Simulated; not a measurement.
(110) slab cut from the bulk of WO2, P4_2/mnm (No. 136); the slab's formula is WO2:

```
CELL_PARAMETERS angstrom
2.66971 0.00000 0.00000
0.00000 7.00766 0.00000
0.00000 0.00000 27.47586
ATOMIC_POSITIONS crystal
O 0.00000 0.50000 0.27297
O 0.00000 0.00000 0.28843
W 0.00000 0.50000 0.34446
W 0.50000 0.00000 0.34446
O 0.50000 0.28032 0.34446
O 0.50000 0.71968 0.34446
O 0.00000 0.00000 0.40049
O 0.00000 0.50000 0.41596
W 0.00000 0.00000 0.47199
W 0.50000 0.50000 0.47199
O 0.50000 0.78032 0.47199
O 0.50000 0.21968 0.47199
O 0.00000 0.50000 0.52801
O 0.00000 0.00000 0.54348
W 0.00000 0.50000 0.59951
W 0.50000 0.00000 0.59951
O 0.50000 0.28032 0.59951
O 0.50000 0.71968 0.59951
O 0.00000 0.00000 0.65554
O 0.00000 0.50000 0.67100
W 0.00000 0.00000 0.72703
W 0.50000 0.50000 0.72703
O 0.50000 0.78032 0.72703
O 0.50000 0.21968 0.72703
```

Theory: DFT PBEsol, scalar-relativistic, plane waves, PAW. Settings: cutoff 420 eV, Γ-centred mesh 13×5×1 on the computed 24-atom cell, Gaussian smearing of 0.10 eV; no spin polarisation. The cell repeats along c with a dipole correction in the vacuum.

Problem. What forces act on the atoms?

Solution.
```csv
atom,Fx (eV/Å),Fy (eV/Å),Fz (eV/Å)
O1,0.000,0.000,6.640
O2,0.000,0.000,4.008
W3,0.000,0.000,-9.240
W4,0.000,0.000,-4.954
O5,0.000,-0.161,1.121
O6,0.000,0.161,1.121
O7,0.000,0.000,0.102
O8,0.000,0.000,1.211
W9,0.000,0.000,0.162
W10,0.000,0.000,-0.235
O11,0.000,-0.040,-0.065
O12,0.000,0.040,-0.065
O13,0.000,0.000,0.203
O14,0.000,0.000,0.166
W15,0.000,0.000,0.120
W16,0.000,0.000,0.103
O17,0.000,-0.124,0.006
O18,0.000,0.124,0.006
O19,0.000,0.000,0.989
O20,0.000,0.000,0.094
W21,0.000,0.000,-2.054
W22,0.000,0.000,-0.901
O23,0.000,-0.484,0.731
O24,0.000,0.484,0.731
```

Spin-orbit coupling is left out, which matters for the bands of heavy elements. Spin polarisation was left out, and a magnetic state may lie lower. Charge leaks into the vacuum, so work functions can be off.

Wall time of the runs: PBEsol cell relaxation (6 atoms), 6.4 s on 4 threads of AMD EPYC 9R45 (Zen 5); PBEsol single point (24 atoms), 56 s on 2 threads (processor not recorded). This isn't a like-for-like benchmark. Some hosts were shared with other jobs. The program was a development build.
